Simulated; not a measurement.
**Density of states of NbInS2**

```cif
data_structure
_symmetry_space_group_name_H-M 'P-6m2'
_symmetry_Int_Tables_number 187
_cell_length_a 3.3771
_cell_length_b 3.3771
_cell_length_c 8.2007
_cell_angle_alpha 90.000
_cell_angle_beta 90.000
_cell_angle_gamma 120.000
_cell_volume 81.00
loop_
_atom_site_label
_atom_site_type_symbol
_atom_site_symmetry_multiplicity
_atom_site_Wyckoff_symbol
_atom_site_fract_x
_atom_site_fract_y
_atom_site_fract_z
_atom_site_occupancy
Nb1 Nb 1 b 0.00000 0.00000 0.50000 1
In1 In 1 a 0.00000 0.00000 0.00000 1
S1 S 2 h 0.33333 0.66667 0.69112 1
```

The runs use the primitive cell with vectors (3.377, 0.000, 0.000), (-1.689, 2.925, 0.000), (0.000, 0.000, 8.201) Å, to which the k mesh refers.

Structure from Materials Project entry mp-20621 (possibly hypothetical), not relaxed further.

No spin–orbit coupling, which matters for the heavy atoms here.

These are results of DFT, r2SCAN, all-electron LAPW, scalar-relativistic, not measurements.

Numerical set-up: a Γ-centred 14×14×5 k mesh, Fermi–Dirac smearing of 0.05 eV, basis error target 1 meV/atom, no spin polarisation.

States per eV and cell, averaged over 0.4 eV, from -5.8 to 3.6 eV, with energies (bin centres) from the Fermi level; empty bins are left out. The partial columns, the largest 4 alone, are projections on Löwdin-orthogonalised atomic shells (those that the program's projection atoms carry: the occupied ones and, for some elements, an empty d or f shell; other empty shells have no column), summed over atoms of an element. Weights on diffuse s and p shells depend on that basis and aren't pure angular character.

| E (eV) | total | S 3p | Nb 4d | In 5p | In 5s |
| --- | --- | --- | --- | --- | --- |
| -5.7 | 3.35 | 2.08 | 0.67 | 0.20 | 0.24 |
| -5.3 | 2.45 | 1.57 | 0.42 | 0.19 | 0.10 |
| -4.9 | 2.85 | 1.89 | 0.45 | 0.16 | 0.08 |
| -4.5 | 2.10 | 1.32 | 0.41 | 0.10 | 0.13 |
| -4.1 | 2.55 | 1.63 | 0.55 | 0.17 | 0.09 |
| -3.7 | 2.77 | 1.74 | 0.62 | 0.17 | 0.12 |
| -3.3 | 3.88 | 2.49 | 0.81 | 0.25 | 0.20 |
| -2.9 | 3.75 | 2.63 | 0.82 | 0.09 | 0.10 |
| -2.5 | 3.34 | 2.19 | 0.44 | 0.11 | 0.49 |
| -2.1 | 2.17 | 1.13 | 0.22 | 0.11 | 0.61 |
| -1.7 | 0.78 | 0.44 | 0.06 | 0.04 | 0.21 |
| -1.3 | 0.37 | 0.13 | 0.11 | 0.05 | 0.06 |
| -0.9 | 2.61 | 0.34 | 1.89 | 0.12 | 0.09 |
| -0.5 | 1.62 | 0.19 | 1.14 | 0.17 | 0.05 |
| -0.1 | 0.88 | 0.18 | 0.42 | 0.22 | 0.03 |
| 0.3 | 1.27 | 0.20 | 0.37 | 0.52 | 0.10 |
| 0.7 | 0.52 | 0.05 | 0.07 | 0.26 | 0.09 |
| 1.1 | 0.59 | 0.05 | 0.13 | 0.27 | 0.09 |
| 1.5 | 1.55 | 0.16 | 0.61 | 0.51 | 0.10 |
| 1.9 | 2.98 | 0.42 | 1.63 | 0.57 | 0.08 |
| 2.3 | 4.69 | 0.88 | 2.75 | 0.67 | 0.05 |
| 2.7 | 3.93 | 0.75 | 2.31 | 0.48 | 0.06 |
| 3.1 | 3.74 | 0.80 | 1.92 | 0.53 | 0.10 |
| 3.5 | 2.70 | 0.63 | 1.22 | 0.51 | 0.03 |

The run behind this (4 atoms in its input) took 2.6 min on one thread (processor not recorded). The command was `dft run input.yaml --threads 1 --pin off --max-ram 4096MiB --backend cpu --events-out ev --progress --plain --runs-dir out`. The program was a development build.
